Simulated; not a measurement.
Input file of a DFT run on La2NiO4 with the program:

```yaml
crystal:
  lattice:
    - [-1.9717488829, 1.9717488829, 6.5250381539]
    - [1.9717488829, -1.9717488829, 6.5250381539]
    - [1.9717488829, 1.9717488829, -6.5250381539]
  atoms:
    - { symbol: La, position: [0.3631842294, 0.3631842294, 0.0] }
    - { symbol: La, position: [0.6368157706, 0.6368157706, 0.0] }
    - { symbol: Ni, position: [0.0, 0.0, 0.0], spin: 1.08 }
    - { symbol: O, position: [0.5, 0.0, 0.5] }
    - { symbol: O, position: [0.0, 0.5, 0.5] }
    - { symbol: O, position: [0.1814652146, 0.1814652146, 0.0] }
    - { symbol: O, position: [0.8185347854, 0.8185347854, 0.0] }
basis:
  ecutwfc: 420
  ecutrho_ratio: 4
kpoints:
  mp_grid: { grid: [10, 10, 10] }
hamiltonian:
  xc: pbe
scf:
  occupations: { method: gaussian, width: 0.05 }
output:
  forces: true
  stress: true
  eigenvalues: true
  populations: true
magnetization:
  spin_polarized: true
relax:
  f_tol: 0.01
  max_steps: 40
  cell: { stress_tol: 0.1, fix: [volume] }
```

Launched as:
```sh
dft run input.yaml --threads 4 --pin off --max-ram 8192MiB --backend cpu --events-out ev --progress --plain --runs-dir out
```

The chain of runs began from a cell as deposited in COD, expanded in volume.

Problem. What will the run give?

Solution. Energy lowered by 0.2 meV/atom, pressure -8.5 GPa, gap on the mesh zero (metallic), site spin moments Ni 0.99; O 0.07 μB (PBE, scalar-relativistic).

The output:

```
La: projections on atomic orbitals take those of the free atom [Kr 4d10] 4f0 5s2 5p6 5d1 6s2, of charge +0.00 (hamiltonian.pseudopotentials.projection_atoms); the dataset's partial waves leave at most 1.9e-5 of an orbital's norm unspanned inside its sphere
Pseudopotentials: kind: paw
Pseudopotential: La, paw, valence charge 11, recommended cutoff 420 eV (normal), La.paw
Pseudopotential: Ni, paw, valence charge 18, recommended cutoff 420 eV (normal), Ni.paw
Pseudopotential: O, paw, valence charge 6, recommended cutoff 420 eV (normal), O.paw
Crystal: 7 atoms, lattice volume = 101.472 Å³
Basis set: ecut = 420 eV, 2009 PW (Γ), FFT grids on a1+a3, a2+a3, a3, exchange–correlation on 54×54×96 points (8 copies of the dense FFT grid, shifted against one another)
Bands: 40, of which v1, the nominal top of the filled ones, is band 32 counted from 1 (31 counted from 0)
Symmetry: 16 space group operations
Space group: I4/mmm (ITA 139), of the structure as read, at distance tolerance 4.7e-5 Å
Magnetic group: BNS 139.531 (UNI 1191), of the structure as read, at distance tolerance 4.7e-5 Å
k-points: 102 of 1000
Initial density: superposition of atomic densities (chi_scale 0.1, normalization cell, long waves kept (reshape's long-wave potential 0.06 eV rms))
Starting moments: Σ|m| = 1.08 μB on 1 of 7 sites
Initial wavefunctions: pseudopotential atomic-orbital guess
Functional: x = pbe(κ = 0.804, μ = 0.21951), c = pbe(β = 0.06672)
```

SCF trace (energy estimate counted from the last row; the run made several SCF loops, for ionic steps, more bands or searches for a lower state, numbered loop.iteration):
```tsv
iteration	ΔE (eV)	density residual (eV)	M (μB)
1.1	0.908	7.76e0	1.139
1.2	0.754	1.12e0	1.238
1.3	0.304	4.23e-1	1.260
1.4	-4.9e-03	6.99e-2	1.273
1.5	0.009	2.51e-2	1.261
1.6	0.006	1.30e-2	1.261
1.7	9.6e-04	1.08e-2	1.260
1.8	1.2e-03	1.73e-3	1.261
1.9	1.1e-03	1.09e-3	1.261
1.10	1.2e-03	2.50e-4	1.261
1.11	1.2e-03	4.70e-5	1.261
1.12	1.4e-03	1.16e-5	1.261
1.13	1.4e-03	2.54e-6	1.261
…	…	…	…
5.4	0.000	7.27e-10	1.261
5.5	0.000	4.25e-10	1.261
5.6	0.000	1.39e-10	1.261
5.7	0.000	3.30e-11	1.261
```

```
SCF converged after 7 iterations
Magnetization: 1.2609 μB (32.6305 up, 31.3695 down)
Absolute magnetization: 1.3123 μB (∫|ρ↑−ρ↓|, with the PAW one-centre terms)
Per-site moments (μB) at R_I (Å): [(0.00194, 0.97058), (0.00194, 0.97058), (0.99083, 0.81431), (0.03595, 0.81431), (0.03595, 0.81431), (0.07100, 0.97058), (0.07100, 0.97058)]
Free energy (F): -20617.574932 eV
E sigma→0 (E₀):  -20617.573058 eV
Entropy (-TS):   -0.003749 eV (-0.536 meV/atom)
Fermi energy:    12.402584 eV
--- Forces (eV/Å), atoms counted from 1 ---
  atom   1  La     0.00000000     0.00000000     0.00447162
  atom   2  La     0.00000000     0.00000000    -0.00447162
  atom   3  Ni     0.00000000     0.00000000     0.00000000
  atom   4  O      0.00000000     0.00000000     0.00000000
  atom   5  O      0.00000000     0.00000000     0.00000000
  atom   6  O      0.00000000     0.00000000     0.00156762
  atom   7  O      0.00000000     0.00000000    -0.00156762
--- Stress (GPa, compression-positive) ---
       -8.547999       0.000000       0.000000
        0.000000      -8.547999       0.000000
        0.000000       0.000000      -8.543292
  P = ⅓ Tr σ = -8.5464 GPa (-85.464 kbar)
--- Relaxed structure (4 steps of the walk, 3 accepted, 1 SCFs on fresh bases) ---
  F+E_penalty+E_count = -20617.57493217 eV   max|allowed force component| = 4.472e-3 eV/Å   (the final SCF, on the basis selected at the relaxed cell)
  cell:  # Å, volume = 101.4720 Å³
    - [-1.97408, 1.97408, 6.50962]
    - [1.97408, -1.97408, 6.50962]
    - [1.97408, 1.97408, -6.50962]
  atoms:
    - { symbol: La, position: [0.36310, 0.36310, 0.00000] }
    - { symbol: La, position: [0.63690, 0.63690, 0.00000] }
    - { symbol: Ni, position: [0.00000, 0.00000, 0.00000] }
    - { symbol: O, position: [0.5, 0.00000, 0.5] }
    - { symbol: O, position: [0.00000, 0.5, 0.5] }
    - { symbol: O, position: [0.18238, 0.18238, 0.00000] }
    - { symbol: O, position: [0.81762, 0.81762, 0.00000] }
--- Löwdin populations: 7 sites ---
  site symbol       q [e]    m [muB]
     0     La     10.0644    -0.0036
     1     La     10.0644    -0.0036
     2     Ni     16.9168     1.0059
     3      O      6.7025     0.0557
     4      O      6.7025     0.0557
     5      O      6.6696     0.0756
     6      O      6.6696     0.0756
```

Cost: 37 s on 4 threads of AMD EPYC 9R45 96-Core Processor (Zen 5), with other jobs on the host, peak memory 0.97 GiB.

Total energies depend on the potentials used, so only differences within one code and one set of settings carry meaning.

No spin–orbit coupling, a notable omission for heavy elements. Site moments are of spin, integrated over atomic spheres. Compounds of this kind are often insulators, Mott or charge-transfer ones with an open 3d shell, so the metal found may come from the functional, which lacks a U or exact exchange, or from the structure. No antiparallel order was tried.
